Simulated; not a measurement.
HgPt, DFT, PBE, PAW with the program's default frozen-core files, scalar-relativistic, run on 1 thread of Intel(R) Xeon(R) 6975P-C (Granite Rapids) on a shared host.

The cell is the one relaxed in the Materials Project (mp-623), not relaxed further here; entries there can be hypothetical. The listed cell was then made from it by scaling, straining or moving an atom.

Command: `dft run input.yaml --threads 1 --pin off --max-ram 2048MiB --backend cpu --events-out ev --progress --plain --runs-dir out`

```yaml
crystal:
  lattice:
    - [3.0732380246, 0.0, 0.0]
    - [0.0, 3.0732380246, 0.0]
    - [0.0, 0.0, 4.0530430962]
  atoms:
    - { symbol: Hg, position: [0.0, 0.0, 0.0] }
    - { symbol: Pt, position: [0.5, 0.5, 0.5] }
kpoints:
  mp_grid: { grid: [12, 12, 9] }
scf:
  occupations: { method: fermi_dirac, width: 0.05 }
hamiltonian:
  xc: pbe
  pseudopotentials: { kind: paw }
output:
  forces: true
  stress: true
  eigenvalues: true
  efg: { contact_densities: true }
```

Task: How large is the problem that the program sets up?

Result: 140 irreducible k-points, 757 plane waves at Γ, 23 bands.

Task: About how long does it take?

Result: 4.7 s of wall time for 6 SCF iterations. Times on shared machines scatter by tens of per cent.

Task: And the same cell and mesh by full-potential LAPW, asked for forces, stress, eigenvalues, on the same hardware?

Result: 30 s.

Task: And the same cell and mesh by crystal-made all-electron datasets, asked for forces, stress, eigenvalues, efg, on the same hardware?

Result: 10 s.
